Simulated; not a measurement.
**Epitaxial strain in Ni2Ge: moduli and critical thickness**

The calculation used DFT PBE, scalar-relativistic, plane waves, PAW. Settings: 420 eV cutoff, 12×12×8 k-mesh, Gaussian smearing of 0.10 eV, no spin polarisation.

Starting point, cell and atoms relaxed:

```
CELL_PARAMETERS angstrom
4.02754 0.00000 0.00000
-2.01377 3.48795 0.00000
0.00000 0.00000 5.10109
ATOMIC_POSITIONS crystal
Ni 0.66667 0.33333 0.25000
Ni 0.33333 0.66667 0.75000
Ni 0.00000 0.00000 0.00000
Ni 0.00000 0.00000 0.50000
Ge 0.66667 0.33333 0.75000
Ge 0.33333 0.66667 0.25000
```

The a-b plane is strained alike in both directions, as on a substrate, while c and the atoms relax within the symmetry that the strain leaves. Stress is positive in compression; energies are free energies at the smearing used, per atom. In a metal the modulus and the response of c depend on the k mesh and the smearing, and in simple metals such as Al they can be off by tens of per cent.

```tsv
strain (%)	c (Å)	σ in plane (GPa)	ΔE (meV/atom)
-3.0	5.2374	12.95	27.84
-2.0	5.1861	8.33	12.08
-1.0	5.1409	4.02	2.94
+0.0	5.1011	-0.01	0.00
+1.0	5.0661	-3.73	2.84
+2.0	5.0350	-7.13	11.01
+3.0	5.0070	-10.20	24.09
```

Get the biaxial modulus twice, from the stresses and from the energies of the innermost pair.

From stress: M = −Δσ/Δε = (4.02 − (-3.73)) / 0.020 = 387 GPa. Two in-plane directions each store σε/2, so the energy density is Mε²: M = (mean ΔE)/(V ε²) = 2.89 meV / (11.943 Å³ × 0.010²) × 0.16022 GPa Å³/meV = 388 GPa. The two agree.

How well does Mε², with M from the stresses, predict the outermost points?

26.0 meV predicted against 27.8 computed at -3.0 %; 26.0 meV predicted against 24.1 computed at +3.0 %. Compression costs more than stretching, the usual sign of bonds that stiffen as they shorten.

How does c respond, and up to what thickness can a film with 1 % or 2 % misfit stay coherent on a thick substrate?

c answers with ε_c = −0.73 ε. In an isotropic solid that ratio is 2ν/(1 − ν), so ν = r/(2 + r) = 0.27. A film of thickness h stores Mε²h per area, 38.7 mJ/m² per nm at 1 %. The Matthews–Blakeslee balance for pure edge misfit dislocations, h = b/(8πf(1 + ν)) × (ln(h/b) + 1), with b taken as the in-plane vector a = 4.03 Å, solved by iteration, gives 4.2 nm at f = 1 % and 1.4 nm at 2 %. This is an isotropic estimate in which the moduli cancel; the real Burgers vector, glide system, anisotropy and slow kinetics can shift it by a factor of a few, mostly upward.

Wall time of the runs with 6 atoms in the input, where recorded: PBE single point, 22 s on one thread of Intel Xeon Platinum 8259CL (Skylake/Cascade Lake); PBE cell relaxation (6 runs), 2.7 to 3.5 min each on one thread of Arm Neoverse N1. Launch command: `dft run input.yaml --threads 1 --pin off --max-ram 2560MiB --backend cpu --events-out ev --progress --plain --runs-dir out`. Each time covers all that its run computed. The hosts were shared with other jobs. The program was a development build.
